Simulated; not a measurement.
MgO2 under changes of volume

One of the cells (9.382 Å³/atom); the others are scaled copies at fixed shape and fractional positions:

```
Mg O
1.0
     4.82861    0.00000    0.00000
     0.00000    4.82861    0.00000
     0.00000    0.00000    4.82861
Mg O
4 8
Direct
  0.00000 0.00000 0.00000
  0.50000 0.00000 0.50000
  0.50000 0.50000 0.00000
  0.00000 0.50000 0.50000
  0.58942 0.91058 0.08942
  0.91058 0.08942 0.58942
  0.08942 0.58942 0.91058
  0.41058 0.41058 0.41058
  0.58942 0.58942 0.58942
  0.91058 0.41058 0.08942
  0.08942 0.91058 0.41058
  0.41058 0.08942 0.91058
```

The cell is a database's computed one.

```yaml
Program: an electronic-structure code
Functional: rPW86-PBE
Dispersion: rVV10
Potentials_or_basis: built-in PAW
Cutoff: "420 eV (not typed: the program's choice for these potentials)"
k_mesh: 6 × 6 × 6
Occupations: fermi-dirac, width 0.05 eV
Spin: no spin polarisation
```

| volume (Å³/atom) | energy over the lowest point (meV/atom) | pressure (GPa) | gap on the mesh (eV) | largest force (eV/Å) |
| --- | --- | --- | --- | --- |
| 8.819 | 45.07 | 17.1 | 4.34 | 0.841 |
| 9.007 | 27.56 | 12.9 | 4.21 | 0.686 |
| 9.194 | 14.71 | 9.1 | 4.08 | 0.542 |
| 9.382 | ? | ? | ? | ? |
| 9.569 | 1.28 | 2.6 | 3.85 | 0.282 |
| 9.757 | 0.00 | -0.3 | 3.74 | 0.164 |
| 9.945 | 1.76 | -2.8 | 3.64 | 0.054 |

Question: What does the run at 9.382 Å³/atom give?

Answer: Energy over the lowest point 6.06 meV/atom; pressure 5.7 GPa; gap on the mesh 3.97 eV; largest force 0.407 eV/Å.

Worked out: A Birch-Murnaghan fit of order 3 (a polynomial in V^(-2/3)) to the other rows has its minimum at 9.74 Å³/atom with B0 = V·E''(V) = 140 GPa and B' = 4.1 at fixed shape and positions, which overstates the stiffness. It gives 6.09 meV/atom at 9.382 Å³/atom, against the run's 6.06, and -dE/dV = 5.7 GPa, against 5.7. A straight line through the other rows of the gap, of slope -5.84 eV per unit of ln V, gives 3.97 eV, against the run's 3.97.

Energies are extrapolated to zero smearing.

Caveats: the PAW data sets come from PBE, with cores solved anew for the run's functional, which leaves a small shift of forces and pressure.

A mesh can miss the band edges.

Cost: 7 timed runs behind this (inputs of 12 atoms) took 3.6 to 4.5 s of wall time each (median 4 s), on 2 threads of Intel Xeon at 2.8 GHz (Skylake/Cascade Lake). Launch command: `dft run input.yaml --threads 2 --pin off --max-ram 5120MiB --backend cpu --events-out ev --progress --plain --runs-dir out`. The hosts were shared, and the program was a development build.
